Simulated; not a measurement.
Independent-particle absorption of NaI (Fm-3m, a = 6.528 Å, b = 6.528 Å, c = 6.528 Å, α = 90.00°, β = 90.00°, γ = 90.00°), no local fields or excitons, 0.1 eV broadening. The calculation used an electronic-structure code, DFT PBE, scalar-relativistic, plane waves, PAW.

Cutoff 420 eV; k points 6×6×6 on the computed 2-atom cell (Γ-centred); Gaussian smearing, width 0.02 eV; no spin polarisation. The spectrum is summed on a 9×9×9 mesh.

```
Na I
1.0
     0.00000    3.26410    3.26410
     3.26410    0.00000    3.26410
     3.26410    3.26410    0.00000
Na I
1 1
Direct
  0.00000 0.00000 0.00000
  0.50000 0.50000 0.50000
```

```csv
photon energy (eV),"ε2,zz"
0.0,0.00
0.4,0.00
0.8,0.00
1.2,0.00
1.6,0.00
2.0,0.00
2.4,0.00
2.8,0.00
3.2,0.00
3.6,0.16
4.0,0.68
4.4,0.95
4.8,1.28
5.2,2.44
5.6,6.84
6.0,7.97
6.4,5.93
6.8,4.77
7.2,6.73
7.6,5.67
8.0,5.19
8.4,5.02
8.8,3.42
9.2,2.51
9.6,2.03
10.0,1.62
10.4,1.09
10.8,0.88
11.2,0.73
11.6,0.73
12.0,0.69
12.4,0.64
12.8,0.56
13.2,0.62
13.6,0.63
14.0,0.51
```

The strongest peak lies near 6.0 eV. ε∞ (xx, yy, zz) = 3.7, 3.7, 3.7.

Cost: 1 run of about 0.33 core-minutes, on Arm Neoverse V1 (shared hosts).